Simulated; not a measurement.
Runs of the program on InTe. The structure is cubic, space group Fm-3m (No. 225). The conventional cell has a = 6.160 Å, b = 6.160 Å, c = 6.160 Å, α = 90.00°, β = 90.00°, γ = 90.00°. Around Te (site symmetry m-3m) lie 6 In at 3.08 Å. Around In (site symmetry m-3m) lie 6 Te at 3.08 Å.

```tsv
task	level	cell	k mesh	cutoff (eV)	smearing	basis error allowed	gap on the mesh (eV)	pressure (GPa)
single point	PBE	as given	5 × 5 × 5	183	fermi-dirac 0.02 eV	0.002 eV/atom	none	2.6
single point	PBE	as given	8 × 8 × 8	199	gaussian 0.011 eV	0.001 eV/atom	none	3.1
relaxation of cell and atoms	PBEsol	relaxed	8 × 8 × 8	-	fermi-dirac 0.05 eV	0.001 eV/atom	-	0.0
single point	PBE	as given	8 × 8 × 8	199	gaussian 0.025 eV	0.001 eV/atom	none	(a)
```

Alike in all rows: potentials or basis all-electron LAPW, scalar-relativistic; no spin polarisation.

Question: Estimate the missing entries.

Answer: (a) 3.0.

Caveats: the k mesh is thin for a metal, which can move the energy by tens of meV per atom (some runs).

A k mesh can miss the band edges, and the runs leave out spin-orbit coupling on In, Te.

A gap of «none» marks a metal or a gap under the smearing width.

Wall time of the runs with 2 atoms in the input: PBE single point (3 runs), 3 to 13 s each; PBEsol cell relaxation, 16 s. They ran on one thread of Intel Xeon Platinum 8259CL (Skylake/Cascade Lake) or Intel Xeon Platinum 8375C (Ice Lake). Each time covers all that its run computed. The hosts were shared, and the program was a development build.
